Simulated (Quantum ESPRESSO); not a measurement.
# Ti2Sn under changes of volume

One of the cells (17.812 Å³/atom); the others are scaled copies at fixed shape and fractional positions:

```
CELL_PARAMETERS angstrom
4.65300 0.00000 0.00000
-2.32650 4.02962 0.00000
0.00000 0.00000 5.70000
ATOMIC_POSITIONS crystal
Sn 0.66667 0.33333 0.75000
Sn 0.33333 0.66667 0.25000
Ti 0.00000 0.00000 0.50000
Ti 0.00000 0.00000 0.00000
Ti 0.66667 0.33333 0.25000
Ti 0.33333 0.66667 0.75000
```

| Quantity | Value |
| --- | --- |
| Program | Quantum ESPRESSO 7.5 |
| Functional | PBEsol |
| Potentials or basis | GBRV 1.5 PBEsol |
| Cutoff | 925 eV |
| Density cutoff | 7401 eV |
| k mesh | 7 × 7 × 5 |
| Occupations | fermi-dirac, width 0.05 eV |
| Spin | no spin polarisation |

| volume (Å³/atom) | energy over the lowest point (meV/atom) | pressure (GPa) |
| --- | --- | --- |
| 16.744 | 23.68 | 8.0 |
| 17.100 | 9.26 | 4.8 |
| 17.456 | 1.59 | 1.9 |
| 17.812 | 0.00 | -0.7 |
| 18.169 | 3.88 | -3.0 |
| 18.525 | 12.68 | -5.1 |
| 18.881 | ? | ? |

Question: What does the run at 18.881 Å³/atom give?

Answer: Energy over the lowest point 25.90 meV/atom; pressure -7.0 GPa.

Worked out: A Birch-Murnaghan fit of order 3 (a polynomial in V^(-2/3)) to the other rows has its minimum at 17.73 Å³/atom with B0 = V·E''(V) = 125 GPa and B' = 4.3 at fixed shape and positions, which overstates the stiffness. It gives 25.90 meV/atom at 18.881 Å³/atom, against the run's 25.90, and -dE/dV = -6.9 GPa, against -7.0.

Energies are extrapolated to zero smearing.

Cost: 7 timed runs behind this (PBEsol single point; inputs of 6 atoms) took 58 to 80 s of wall time each (median 76 s), on 2 MPI ranks of AMD EPYC 9R45 (Zen 5). Launch command: `OMP_NUM_THREADS=1 mpirun -n 2 pw.x -nk 2 -in pw.in > pw.out`. The hosts were shared, so the times are rough.
